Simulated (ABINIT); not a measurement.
MnSe:

```
Se Mn
1.0
     0.00000    2.91000    2.91000
     2.91000    0.00000    2.91000
     2.91000    2.91000    0.00000
Se Mn
1 1
Direct
  0.75000 0.75000 0.75000
  0.00000 0.00000 0.00000
```

| Item | Value |
| --- | --- |
| Program | ABINIT 10.8.3 (patched build) |
| Task | relaxation of cell and atoms |
| Functional | LDA |
| Potentials or basis | JTH PAW LDA v2.0 |
| Cutoff | 707 eV |
| k mesh | 6 × 6 × 6 |
| Occupations | fermi-dirac, width 0.05 eV |
| Spin | collinear spin, ferromagnetic start |
| Starting moments | [0.0, 4.0] μB |

At the start: pressure -3.4 GPa; volume 24.64 Å³/atom.

**Question.** Where does the relaxation end?

**Answer.** Over 6 steps the energy falls by 22.7 meV/atom and the volume is 22.53 Å³/atom (-8.6 %); space group F-43m (No. 216, to 0.05 Å); moment 4.46 μB per cell.

Step by step:
```
step  energy change (eV)  largest force (eV/Å)  pressure (GPa)  volume (Å³)
   1              0.0000                0.0000           -3.43        49.28
   2             -0.0104                0.0000           -3.01        48.77
   3             -0.0448                0.0000           -0.45        45.48
   4             -0.0454                0.0000            0.12        44.97
   5             -0.0454                0.0000           -0.01        45.07
   6             -0.0454                0.0000            0.00        45.07
```

Final structure:
```cif
data_structure
_symmetry_space_group_name_H-M 'P 1'
_symmetry_Int_Tables_number 1
_cell_length_a 3.9945
_cell_length_b 3.9945
_cell_length_c 3.9945
_cell_angle_alpha 60.000
_cell_angle_beta 60.000
_cell_angle_gamma 60.000
_cell_volume 45.07
loop_
_atom_site_label
_atom_site_type_symbol
_atom_site_fract_x
_atom_site_fract_y
_atom_site_fract_z
_atom_site_occupancy
Se1 Se 0.75000 0.75000 0.75000 1
Mn1 Mn 0.00000 0.00000 0.00000 1
```

Caveat: a cell with one magnetic atom can't hold antiferromagnetic order, which such compounds often take.

Run time: a run of the LDA cell relaxation behind this (2 atoms in its input) took 88 s of wall time on 4 MPI ranks of Arm Neoverse V2. Launch command: `mpirun --bind-to none -np 4 abinit run.abi > log 2>&1`. The host was shared with other jobs, which can slow a run.
